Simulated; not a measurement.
# What moves the pressure of NaF?

```xyz
2
Lattice="0.0000 2.3233 2.3233 2.3233 0.0000 2.3233 2.3233 2.3233 0.0000" Properties=species:S:1:pos:R:3 pbc="T T T"
Na    0.0000    0.0000    0.0000
F     2.3233    2.3233    2.3233
```

Atoms are numbered in the order listed.

The cell is a measured one (Crystallography Open Database entry 9007459); the temperature and pressure of the measurement aren't taken into account, and nothing was relaxed.

Method: DFT, PBE, all-electron LAPW, scalar-relativistic.

Numerical set-up: a Γ-centred 10×10×10 k mesh, Fermi–Dirac smearing of 0.02 eV, basis error target 0.5 meV/atom, no spin polarisation.

In this reference run the pressure is 1.7 GPa (positive in compression). Each change below is made alone, on the same k mesh, with fractional coordinates held unless an atom is moved; x, y and z are the Cartesian axes.

Problem. Order the changes by the shift of the pressure, most negative first.
A. volume scaled by 1.03
B. no relativity
C. volume scaled by 0.97
D. x and y strained by -4 %, z held
E. functional r2scan
F. functional lda

Solution. F (-6.3 GPa), E (-3.4 GPa), A (-1.5 GPa), B (0.0 GPa), C (+1.7 GPa), D (+5.4 GPa).

Run times: 7 timed runs behind this (inputs of 2 atoms) took 5.5 to 9 s of wall time each (median 6.9 s), on one thread (processor not recorded). Launch command of the longest: `dft run input.yaml --threads 1 --pin off --max-ram 2048MiB --backend cpu --events-out ev --progress --plain --runs-dir out`. The program was a development build.
